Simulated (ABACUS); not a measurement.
LaS in ABACUS: convergence with scf thr

Input of the first run (scf thr 0.01); the others differ in this setting and in those tied to it:

INPUT

```
INPUT_PARAMETERS
suffix              LaS
calculation         scf
basis_type          pw
pseudo_dir          ./
symmetry            1
dft_functional      GGA_X_RPBE+GGA_C_PBE
ecutwfc             111
pseudo_rcut         10
nspin               1
nbands              13
ks_solver           dav
smearing_method     mp
smearing_sigma      0.00734986
scf_thr             0.01
scf_nmax            100
mixing_type         broyden
mixing_beta         0.7
cal_force           1
cal_stress          1
kpar                4
```

File STRU:

```
ATOMIC_SPECIES
La 138.9055 La.upf
S 32.0600 S.upf

LATTICE_CONSTANT
1.8897261246

LATTICE_VECTORS
0.0000000000 2.9270000000 2.9270000000
2.9270000000 0.0000000000 2.9270000000
2.9270000000 2.9270000000 0.0000000000

ATOMIC_POSITIONS
Direct

La
0.0
1
0.0000000000 0.0000000000 0.0000000000 1 1 1

S
0.0
1
0.5000000000 0.5000000000 0.5000000000 1 1 1
```

KPT

```
K_POINTS
0
Gamma
6 6 6 0 0 0
```

Potentials or basis: PseudoDojo NC SR 0.5 PBE standard, plane waves.

Run with:

```console
$ OMP_NUM_THREADS=1 mpirun -np 4 abacus > log
```

Hardware: 4 MPI ranks on Intel(R) Xeon(R) Platinum 8259CL CPU @ 2.50GHz (Skylake/Cascade Lake) (shared host).

```tsv
scf thr	energy less the tightest run, at zero smearing (meV/atom)	pressure (GPa)	SCF cycles	CPU time (s)
0.01	39.75	3.70	2	26
0.001	2.74	3.55	3	32
0.0001	0.06	3.12	4	41
1e-05	0.00	2.74	5	51
1e-06	0.00	2.74	5	50
1e-07	0.00	2.77	6	61
1e-08	0.00	2.77	7	70
1e-10	0.00	2.77	8	78
```

Against the tightest run, the energy stays within 1 meV/atom from 0.0001 on; the pressure stays within 0.1 GPa from 1e-05 on. The tightest run that finished is the yardstick and may itself not be fully converged.

Caveat, for the tightest run too: the potentials were made for another functional, which shifts forces and pressure. The run has no spin-orbit coupling, so splittings on La are missing.
